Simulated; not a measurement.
## Point defect: N interstitial in AlAs

Level of theory: DFT PBE, scalar-relativistic, plane waves, PAW. Settings: 420 eV cutoff, 2×2×2 k-mesh, shifted by half a step, Gaussian smearing of 0.01 eV, collinear spin in charge 0, -2 alone.

Host crystal, relaxed:

```xyz
4
Lattice="4.0417 0.0000 0.0000 -2.0208 3.5002 0.0000 0.0000 0.0000 6.6412" Properties=species:S:1:pos:R:3 pbc="T T T"
Al    0.0000    2.3334    0.0046
Al    2.0208    1.1667    3.3252
As    0.0000    2.3334    2.4925
As    2.0208    1.1667    5.8130
```

Supercell of 36 atoms, rows in host cell vectors: 1 -1 1; 1 2 1; -2 -1 1. Atoms relax at the host's cell from a start displaced at random by 0.06 Å near the defect, so other minima may exist. The cell is small, so energies carry finite-size errors of tenths of an eV. The host's Kohn–Sham gap is 1.70 eV. Atoms are taken from and returned to the elements' standard states. Charged cells are corrected for image charges with the computed static dielectric tensor (mean 11.5) and aligned with the host's potential at far atoms (alignment terms reach 0.17 eV). No band-filling term is added, and the Fermi level counts from the host's valence band top.

Starting moments were lost in some runs.

Defect: N interstitial set at (0.000, 0.000, 0.179) of the host cell. In charges 0, -1, -2 some atom moved by up to 2.0 Å, so the relaxed defect can differ in kind from the start. Before relaxation its nearest neighbours are 3 Al at 2.62 Å, 3 As at 2.67 Å, 3 As at 3.08 Å.

```tsv
charge	E_f at the valence band top (eV)	over the neutral state (eV)	moment (μB)	largest move (Å)	atoms near the site
0	1.89	0.00	1.00	2.02	1 As at 1.84 Å, 2 Al at 1.84 Å
-1	2.60	0.70	0.00	1.90	1 Al at 1.80 Å, 1 Al at 1.83 Å, 1 As at 1.90 Å
-2	4.96	3.06	0.00	1.92	1 Al at 1.80 Å, 1 Al at 1.82 Å, 1 As at 1.90 Å
```

Among the charges computed the stable one is 0 at the valence band top, changing to -1 at 0.70 eV. In charge -2 the extra carrier would gain by moving to a band edge of the host, so it isn't bound in the gap. In charge -2 the cell has partly filled bands: a level of the defect may be part filled, the carrier may sit in the host's bands, or levels may cross between the k points, so transitions that involve it are doubtful. Other sites of the defect weren't tried.

Cost: 4 runs of about 95 core-minutes in all, on Intel Xeon 6975P-C (Granite Rapids) (shared hosts).